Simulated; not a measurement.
**PdS2 (Pbca) at 2 levels of theory**

One geometry, relaxed with PBE; plane waves with PAW potentials, scalar-relativistic. No spin polarisation. Gaps are the least over mesh and band path; pressure is positive in compression.

```xyz
12
Lattice="5.4930 0.0000 0.0000 0.0000 5.5864 0.0000 0.0000 0.0000 8.7514" Properties=species:S:1:pos:R:3 pbc="T T T"
Pd    0.0000    0.0000    0.0000
Pd    2.7465    0.0000    4.3757
Pd    2.7465    2.7932    0.0000
Pd    0.0000    2.7932    4.3757
S     0.5783    0.6229    3.7475
S     2.1682    4.9636    8.1232
S     3.3248    2.1704    5.0039
S     4.9147    3.4161    0.6282
S     4.9147    4.9636    5.0039
S     3.3248    0.6229    0.6282
S     2.1682    3.4161    3.7475
S     0.5783    2.1704    8.1232
```

```csv
level,cutoff (eV),k mesh,gap (eV),pressure (GPa)
PBE,420,8×8×4,0.70,0.0
```

Task: What comes out on the same cell with r2SCAN?

Result:
```tsv
level	cutoff (eV)	k mesh	gap (eV)	pressure (GPa)
r2SCAN	500	8×8×4	0.85	-1.8
```

The cell holds layers, chains or molecules and no dispersion correction was added, so their binding is poorly described.

It was relaxed from a cell as deposited in COD.

Wall time of the runs with 12 atoms in the input, where recorded: PBE single point, 6 min; PBE cell relaxation, 8.1 min; r2SCAN single point, 11 min. They ran on one thread of Arm Neoverse V2. This isn't a like-for-like benchmark. The hosts were shared, so the times are rough. The program was a development build.
